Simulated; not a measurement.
**Property card for Ti2SnC**

The calculation used DFT PBE, scalar-relativistic, plane waves, PAW.

Plane waves to 420 eV, a k mesh through Γ of 12×12×4 on the computed 8-atom cell and Gaussian smearing (0.10 eV); no spin polarisation.

The structure is relaxed at this level of theory with its symmetry kept. Whether it is the stable form of this composition wasn't checked.

```cif
data_structure
_symmetry_space_group_name_H-M 'P6_3/mmc'
_symmetry_Int_Tables_number 194
_cell_length_a 3.1758
_cell_length_b 3.1758
_cell_length_c 13.7938
_cell_angle_alpha 90.000
_cell_angle_beta 90.000
_cell_angle_gamma 120.000
_cell_volume 120.48
loop_
_atom_site_label
_atom_site_type_symbol
_atom_site_symmetry_multiplicity
_atom_site_Wyckoff_symbol
_atom_site_fract_x
_atom_site_fract_y
_atom_site_fract_z
_atom_site_occupancy
Ti1 Ti 4 f 0.33333 0.66667 0.08048 1
Sn1 Sn 2 d 0.33333 0.66667 0.75000 1
C1 C 2 a 0.00000 0.00000 0.00000 1
```

| Property | Result |
| --- | --- |
| Space group | P6_3/mmc (No. 194) |
| Volume per atom | 15.06 Å³ |
| Formation energy from the elements' standard states (uncorrected) | -0.730 eV/atom |
| Kohn–Sham band gap | none (metal) |
| Density of states at the Fermi level | 3.61 states/eV per cell |
| Löwdin character within 0.5 eV of the Fermi level | Ti 3d 84 %, Sn 5p 9 % |
| Bulk modulus | 134 GPa |
| Its pressure derivative | 4.8 |
| Bader charges (e) | Ti (4 in the cell) 1.39, Sn (2 in the cell) -0.79, C (2 in the cell) -2.00 |

Cost: 9 runs of about 16 core-minutes in all, on Arm Neoverse V1 (shared hosts).